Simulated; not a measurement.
# NbRu3 (Pm-3m): reference runs

How does NbRu3 come out in PBE? The cell is run as given and disturbed.

Program: an electronic-structure code. These are calculated values, not measurements. Logs are shortened: lines on timing, memory, paths and dates and some standing lists are left out, and cuts for length are marked.

### Step 1. The structure

Symmetry: Pm-3m, No. 221, cubic system. The conventional cell has a = 3.885 Å, b = 3.885 Å, c = 3.885 Å, α = 90.00°, β = 90.00°, γ = 90.00°. Ru (site symmetry 4/mmm) has 8 Ru at 2.75 Å and 4 Nb at 2.75 Å as nearest neighbours. Nb (site symmetry m-3m) has 12 Ru at 2.75 Å as nearest neighbours.

The cell comes from a database or a generator and needn't be the stable form of this composition.

### Step 2. Single point, PBE

input.yaml

```yaml
crystal:
  lattice:
    - [3.88511099, 0.0, 0.0]
    - [0.0, 3.88511099, 0.0]
    - [0.0, 0.0, 3.88511099]
  atoms:
    - { symbol: Ru, position: [0.5, 0.0, 0.5] }
    - { symbol: Ru, position: [0.5, 0.5, 0.0] }
    - { symbol: Ru, position: [0.0, 0.5, 0.5] }
    - { symbol: Nb, position: [0.0, 0.0, 0.0] }
hamiltonian:
  xc: pbe
  pseudopotentials: { kind: paw }
kpoints:
  mp_grid: { grid: [7, 7, 7] }
scf:
  occupations: { method: fermi_dirac, width: 0.05 }
output:
  forces: true
  stress: true
  eigenvalues: true
  write_density: true
  write_potential: true
  elf: true
  volumetric_format: npy
```

Potentials or basis: built-in PAW.

Run with:

```bash
$ dft run input.yaml --threads 2 --pin off --max-ram 5120MiB --backend cpu --events-out ev --progress --plain --runs-dir out
```

The program printed:

```text
Warning: RAYON_NUM_THREADS=2 ignored (pool sized by the plan → 2); use --threads N
Engine: dft, aarch64-unknown-linux-gnu
Pseudopotentials: kind: paw
Pseudopotential: Ru, paw, valence charge 16, recommended cutoff 420 eV (normal), Ru.paw
Pseudopotential: Nb, paw, valence charge 13, recommended cutoff 420 eV (normal), Nb.paw
Functional definition: PBE
  parameter kappa = 0.804
  parameter beta = 0.06672455060314922
  exchange = pbe_x(kappa = kappa, mu = beta*pi^2/3)
  correlation = pbe_c(beta = beta)
Crystal: 4 atoms, lattice volume = 58.642 Å³
Basis set: ecut = 420 eV, 1189 PW (Γ), exchange–correlation on 54×54×54 points (8 copies of the dense FFT grid, shifted against one another)
Bands: 37, of which v1, the nominal top of the filled ones, is band 31 counted from 1 (30 counted from 0)
Symmetry: 48 space group operations
Space group: Pm-3m (ITA 221), of the structure as read, at distance tolerance 3.9e-5 Å
k-points: 20 of 343
Non-local potential: Ru, projectors of the file, l = 0: 3, l = 1: 2, l = 2: 2, l = 3: 1
Non-local potential: Nb, projectors of the file, l = 0: 3, l = 1: 2, l = 2: 2, l = 3: 1
PAW form: soft (Blöchl's): semilocal exchange-correlation on the pseudo side does not see the compensation charge
PAW one-centre angular grid: Ru, 590 points (default); XC on 64 Gauss nodes
PAW one-centre angular grid: Nb, 590 points (default); XC on 64 Gauss nodes
Initial density: superposition of atomic densities (neutral atoms: chi_scale 0, normalization atom), corrected by the library's trained network
Initial wavefunctions: pseudopotential atomic-orbital guess
Functional: x = pbe(κ = 0.804, μ = 0.2195149727645171), c = pbe(β = 0.06672455060314922)
SCF iter   1: F=—  HF=-22188.925518 eV  |F-HF|=—  |Δ(HF+E_count)|=         —  Δρ=7.25e-3  dr2=1.66e-2  ethr=1.77e-3  ⟨swp⟩=5.1  Hψ=2449  notcnv=0
preconditioner: auto → Kerker (q_TF=auto, 2.746 Å⁻¹)  [metal: Δε(μ)=0.046 eV  Ē_g=4.567 eV  σ=0.050 eV  W_gap=0.22  n_scr=18 (ndim 8)  ℏωp=26.1 eV  f_vac=0.000  D(μ)=3.82/eV (n_scr^D=32)]
SCF iter   2: F=—  HF=-22188.924849 eV  |F-HF|=—  |Δ(HF+E_count)|=   6.69e-4  Δρ=3.60e-3  dr2=5.20e-3  ethr=2.72e-5  ⟨swp⟩=2.1  Hψ=1256  notcnv=0  defer=1
SCF iter   3: F=—  HF=-22188.923829 eV  |F-HF|=—  |Δ(HF+E_count)|=   1.02e-3  Δρ=5.82e-4  dr2=1.88e-4  ethr=8.53e-6  ⟨swp⟩=2.1  Hψ=1092  notcnv=0  defer=1
SCF iter   4: F=—  HF=-22188.923772 eV  |F-HF|=—  |Δ(HF+E_count)|=   5.73e-5  Δρ=1.34e-4  dr2=7.88e-6  ethr=3.08e-7  ⟨swp⟩=2.0  Hψ=1114  notcnv=0  defer=2
SCF iter   5: F=—  HF=-22188.923732 eV  |F-HF|=—  |Δ(HF+E_count)|=   4.00e-5  Δρ=4.45e-5  dr2=1.35e-6  ethr=1.29e-8  ⟨swp⟩=2.0  Hψ=1093  notcnv=0  defer=2
SCF iter   6: F=-22188.923731 eV  HF=-22188.923731 eV  |F-HF|=8.61e-9  |Δ(HF+E_count)|=   1.67e-7  Δρ=1.00e-5  dr2=3.09e-8  ethr=1.64e-10  ⟨swp⟩=7.9  Hψ=4983  notcnv=0
SCF 1 converged in 6 iterations: F = -22188.923731 eV  dr2 = 3.09e-8
SCF converged after 6 iterations
Free energy (F): -22188.923731 eV
Harris-Foulkes:  -22188.923731 eV  (|F-HF|=8.61e-9)
Internal energy: -22188.891089 eV  (E = F + TS)
E sigma→0 (E₀):  -22188.907410 eV
Entropy (-TS):   -0.032642 eV (-8.161 meV/atom)
Fermi energy:    21.636072 eV
--- Per-component energies (eV) ---
  E_band       = -251.092879
  E_kinetic    = 1940.285383
  E_local      = -4648.360024  (includes V_loc(G=0)·N_el)
  E_nonlocal   = 1148.631152
  E_hartree    = 1506.935832
  E_xc         = -748.306744
  E_vxc        = -932.067513  (∫ρ·V_xc dr)
  E_paw        = -13455.918603  (= ΣΔE_a)
  E_vpaw       = -773.453040  (= ΣTr[D̂ρ^β])
  E_aug_tail   = -0.000505  (compensation charges beyond the density's cutoff)
  E_ewald      = -7932.157579
  E_smearing   = -0.032642  (= −TS)
  E_closure    = 0.000000  (closes the sum)
  Σ components = -22188.923731   (vs F -22188.923731, Δ=0.00e0)
--- Forces (eV/Å), atoms counted from 1 ---
  atom   1  Ru     0.00000000    -0.00000000     0.00000000
  atom   2  Ru     0.00000000    -0.00000000    -0.00000000
  atom   3  Ru     0.00000000    -0.00000000     0.00000000
  atom   4  Nb     0.00000000     0.00000000     0.00000000
  max |Σ_I F_I| component: 2.10e-28 eV/Å
--- Stress (GPa, compression-positive) ---
        1.827357      -0.000000      -0.000000
       -0.000000       1.827357       0.000000
        0.000000       0.000000       1.827357
  P = ⅓ Tr σ = 1.8274 GPa (18.274 kbar)
--- Band table (eV; the first three rows and the last of 20) ---
  k-point 0: bands = ["-50.8700", "-50.7366", "-50.7366", "-33.1469", "-21.1113", "-21.1113", "-21.1113", "-20.7215", "-20.7215", "-20.7215", "-20.5462", "-20.5462", "-20.5462", "-9.2094", "-9.2094", "-9.2094", "14.4311", "15.9848", "15.9848", "16.1053", "16.5613", "16.5613", "16.5613", "19.8335", "19.8335", "19.8335", "22.0487", "22.0487", "23.3626", "23.8599", "23.8599", "23.8599", "25.1922", "25.1922", "25.5592", "25.5592", "25.5592"]
  k-point 1: bands = ["-50.8641", "-50.7424", "-50.7365", "-33.1473", "-21.0951", "-21.0951", "-21.0838", "-20.7269", "-20.7269", "-20.7235", "-20.5747", "-20.5571", "-20.5571", "-9.2258", "-9.2136", "-9.2136", "14.7132", "16.1703", "16.2015", "16.2919", "16.6841", "16.7651", "16.7651", "19.6216", "19.9791", "19.9791", "21.8130", "22.0950", "22.8292", "22.8292", "23.1040", "23.8607", "24.3090", "24.9018", "24.9018", "24.9724", "25.2518"]
  k-point 2: bands = ["-50.8483", "-50.7582", "-50.7364", "-33.1483", "-21.0534", "-21.0534", "-21.0067", "-20.7454", "-20.7454", "-20.7280", "-20.6541", "-20.5806", "-20.5806", "-9.2627", "-9.2229", "-9.2229", "15.4885", "16.6017", "16.7802", "16.8062", "17.0385", "17.3636", "17.3636", "19.0742", "20.3495", "20.3495", "21.2178", "21.2552", "21.2552", "22.1004", "22.4684", "22.5578", "23.8517", "23.8517", "23.8625", "24.3925", "24.5482"]
  k-point 19: bands = ["-50.7846", "-50.7780", "-50.7780", "-33.1441", "-21.2973", "-21.0255", "-21.0255", "-21.0253", "-20.6099", "-20.6099", "-20.5390", "-20.5390", "-20.5375", "-9.2412", "-9.2339", "-9.2339", "16.3487", "16.4480", "16.4480", "16.7100", "19.2610", "19.2610", "19.4923", "19.5402", "19.8144", "19.8144", "20.1941", "20.1941", "21.9141", "22.0635", "22.0635", "22.6977", "23.4105", "23.9883", "23.9883", "24.9513", "24.9513"]
```

Wall time 1.6 s (2 threads of Arm Neoverse V1, shared host); peak memory 0.34 GiB.

What came out:

| Quantity | Value |
| --- | --- |
| Free energy | -22188.9237 eV |
| Pressure | 1.8 GPa |
| Band gap on the k mesh | none (metal or under the smearing width) |

### Step 3. Single point, PBE (atoms moved at random, drawn with an rms of 0.05 Å)

input.yaml

```yaml
crystal:
  lattice:
    - [3.88511099, 0.0, 0.0]
    - [0.0, 3.88511099, 0.0]
    - [0.0, 0.0, 3.88511099]
  atoms:
    - { symbol: Ru, position: [0.497998, -0.000765, 0.498319] }
    - { symbol: Ru, position: [0.505264, 0.507505, -0.010557] }
    - { symbol: Ru, position: [-0.005908, 0.497487, 0.489513] }
    - { symbol: Nb, position: [0.001305, -0.022478, -0.003036] }
hamiltonian:
  xc: pbe
  pseudopotentials: { kind: paw }
kpoints:
  mp_grid: { grid: [7, 7, 7] }
scf:
  occupations: { method: fermi_dirac, width: 0.05 }
output:
  forces: true
  stress: true
  eigenvalues: true
```

Potentials or basis: built-in PAW.

Run with:

```bash
$ dft run input.yaml --threads 2 --pin off --max-ram 5120MiB --backend cpu --events-out ev --progress --plain --runs-dir out
```

The program printed:

```text
Warning: RAYON_NUM_THREADS=2 ignored (pool sized by the plan → 2); use --threads N
Engine: dft, aarch64-unknown-linux-gnu
Pseudopotentials: kind: paw
Pseudopotential: Ru, paw, valence charge 16, recommended cutoff 420 eV (normal), Ru.paw
Pseudopotential: Nb, paw, valence charge 13, recommended cutoff 420 eV (normal), Nb.paw
Functional definition: PBE
  parameter kappa = 0.804
  parameter beta = 0.06672455060314922
  exchange = pbe_x(kappa = kappa, mu = beta*pi^2/3)
  correlation = pbe_c(beta = beta)
Crystal: 4 atoms, lattice volume = 58.642 Å³
Basis set: ecut = 420 eV, 1189 PW (Γ), exchange–correlation on 54×54×54 points (8 copies of the dense FFT grid, shifted against one another)
Bands: 37, of which v1, the nominal top of the filled ones, is band 31 counted from 1 (30 counted from 0)
Symmetry: 1 space group operations
Space group: P1 (ITA 1), of the structure as read, at distance tolerance 3.9e-5 Å
k-points: 172 of 343 (time reversal used)
Non-local potential: Ru, projectors of the file, l = 0: 3, l = 1: 2, l = 2: 2, l = 3: 1
Non-local potential: Nb, projectors of the file, l = 0: 3, l = 1: 2, l = 2: 2, l = 3: 1
PAW form: soft (Blöchl's): semilocal exchange-correlation on the pseudo side does not see the compensation charge
PAW one-centre angular grid: Ru, 590 points (default); XC on 64 Gauss nodes
PAW one-centre angular grid: Nb, 590 points (default); XC on 64 Gauss nodes
Initial density: superposition of atomic densities (neutral atoms: chi_scale 0, normalization atom), corrected by the library's trained network
Initial wavefunctions: pseudopotential atomic-orbital guess
Functional: x = pbe(κ = 0.804, μ = 0.2195149727645171), c = pbe(β = 0.06672455060314922)
SCF iter   1: F=—  HF=-22188.872589 eV  |F-HF|=—  |Δ(HF+E_count)|=         —  Δρ=7.14e-3  dr2=1.58e-2  ethr=1.77e-3  ⟨swp⟩=5.2  Hψ=21254  notcnv=0
preconditioner: auto → Kerker (q_TF=auto, 2.746 Å⁻¹)  [metal: Δε(μ)=0.005 eV  Ē_g=4.579 eV  σ=0.050 eV  W_gap=0.03  n_scr=18 (ndim 8)  ℏωp=26.1 eV  f_vac=0.000  D(μ)=4.13/eV (n_scr^D=32)]
SCF iter   2: F=—  HF=-22188.872360 eV  |F-HF|=—  |Δ(HF+E_count)|=   2.29e-4  Δρ=3.60e-3  dr2=5.01e-3  ethr=2.59e-5  ⟨swp⟩=2.0  Hψ=10484  notcnv=0  defer=12
SCF iter   3: F=—  HF=-22188.871475 eV  |F-HF|=—  |Δ(HF+E_count)|=   8.85e-4  Δρ=5.63e-4  dr2=1.60e-4  ethr=8.21e-6  ⟨swp⟩=2.0  Hψ=9169  notcnv=0  defer=12
SCF iter   4: F=—  HF=-22188.871429 eV  |F-HF|=—  |Δ(HF+E_count)|=   4.61e-5  Δρ=1.23e-4  dr2=7.94e-6  ethr=2.62e-7  ⟨swp⟩=2.0  Hψ=10099  notcnv=0  defer=12
SCF iter   5: F=—  HF=-22188.871394 eV  |F-HF|=—  |Δ(HF+E_count)|=   3.50e-5  Δρ=4.07e-5  dr2=1.13e-6  ethr=1.30e-8  ⟨swp⟩=2.0  Hψ=9670  notcnv=0  defer=12
SCF iter   6: F=-22188.871394 eV  HF=-22188.871394 eV  |F-HF|=3.62e-9  |Δ(HF+E_count)|=   1.14e-7  Δρ=1.03e-5  dr2=3.74e-8  ethr=1.64e-10  ⟨swp⟩=4.4  Hψ=26780  notcnv=0
SCF 1 converged in 6 iterations: F = -22188.871394 eV  dr2 = 3.74e-8
SCF converged after 6 iterations
Free energy (F): -22188.871394 eV
Harris-Foulkes:  -22188.871394 eV  (|F-HF|=3.62e-9)
Internal energy: -22188.836694 eV  (E = F + TS)
E sigma→0 (E₀):  -22188.854044 eV
Entropy (-TS):   -0.034700 eV (-8.675 meV/atom)
Fermi energy:    21.635193 eV
--- Per-component energies (eV) ---
  E_band       = -251.070617
  E_kinetic    = 1940.833280
  E_local      = -4657.323596  (includes V_loc(G=0)·N_el)
  E_nonlocal   = 1148.824123
  E_hartree    = 1511.212391
  E_xc         = -748.422677
  E_vxc        = -932.222929  (∫ρ·V_xc dr)
  E_paw        = -13456.017835  (= ΣΔE_a)
  E_vpaw       = -773.601114  (= ΣTr[D̂ρ^β])
  E_aug_tail   = -0.000504  (compensation charges beyond the density's cutoff)
  E_ewald      = -7927.941877
  E_smearing   = -0.034700  (= −TS)
  E_closure    = -0.000000  (closes the sum)
  Σ components = -22188.871394   (vs F -22188.871394, Δ=0.00e0)
--- Forces (eV/Å), atoms counted from 1 ---
  atom   1  Ru     0.02173261     0.13231495    -0.20235495
  atom   2  Ru    -0.27376188    -0.65089498     0.13120802
  atom   3  Ru     0.22873118    -0.24669886     0.16114228
  atom   4  Nb     0.02330492     0.76530502    -0.08999462
  max |Σ_I F_I| component: 2.61e-5 eV/Å
--- Stress (GPa, compression-positive) ---
        2.574952       0.211007      -0.020955
        0.211007       2.554041      -0.330451
       -0.020955      -0.330451       2.569728
  P = ⅓ Tr σ = 2.5662 GPa (25.662 kbar)
--- Band table (eV; the first three rows and the last of 172) ---
  k-point 0: bands = ["-50.8685", "-50.7349", "-50.7333", "-33.1328", "-21.1120", "-21.1107", "-21.1098", "-20.7246", "-20.7222", "-20.7217", "-20.5453", "-20.5443", "-20.5411", "-9.2002", "-9.1995", "-9.1980", "14.4366", "15.9837", "15.9887", "16.1086", "16.5518", "16.5709", "16.5727", "19.8227", "19.8242", "19.8499", "22.0311", "22.0508", "23.3438", "23.8444", "23.8579", "23.8592", "24.9068", "25.1551", "25.5763", "25.6043", "25.8906"]
  k-point 1: bands = ["-50.8626", "-50.7406", "-50.7335", "-33.1333", "-21.0977", "-21.0937", "-21.0812", "-20.7364", "-20.7283", "-20.7172", "-20.5709", "-20.5557", "-20.5534", "-9.2146", "-9.2042", "-9.2034", "14.7189", "16.1670", "16.1992", "16.2939", "16.6709", "16.7786", "16.7812", "19.6151", "19.9682", "19.9902", "21.7887", "22.0914", "22.8074", "22.8226", "23.1096", "23.8579", "24.2847", "24.7272", "24.8985", "25.1081", "25.3381"]
  k-point 2: bands = ["-50.8465", "-50.7565", "-50.7334", "-33.1343", "-21.0568", "-21.0515", "-21.0040", "-20.7603", "-20.7478", "-20.7177", "-20.6492", "-20.5789", "-20.5757", "-9.2511", "-9.2134", "-9.2126", "15.4944", "16.5919", "16.7720", "16.8034", "17.0234", "17.3799", "17.3832", "19.0685", "20.3302", "20.3532", "21.0791", "21.2531", "21.3723", "22.0843", "22.4583", "22.5766", "23.8022", "23.8434", "23.8882", "24.4410", "24.5891"]
  k-point 171: bands = ["-50.8196", "-50.7748", "-50.7414", "-33.1347", "-21.0827", "-20.9381", "-20.9021", "-20.8593", "-20.8275", "-20.6981", "-20.6513", "-20.6162", "-20.5828", "-9.2714", "-9.2343", "-9.2203", "16.7288", "17.1800", "17.5569", "17.6880", "17.9524", "18.2172", "18.3865", "18.6988", "19.4098", "19.5341", "20.0903", "20.3118", "20.7949", "21.3293", "21.5130", "21.8376", "23.1150", "23.3117", "23.8849", "24.2020", "24.3898"]
```

Run time: 15 s. Hardware: 2 threads of Arm Neoverse V1, shared host; peak memory 0.5 GiB.

Results:

| Item | Value |
| --- | --- |
| Free energy | -22188.8714 eV |
| Pressure | 2.6 GPa |
| Largest force | 0.771 eV/Å |
| Band gap on the k mesh | none (metal or under the smearing width) |

Forces in eV/Å, atoms in the order of the input:
```
Ru   0.022  0.132 -0.202
Ru  -0.274 -0.651  0.131
Ru   0.229 -0.247  0.161
Nb   0.023  0.765 -0.090
```
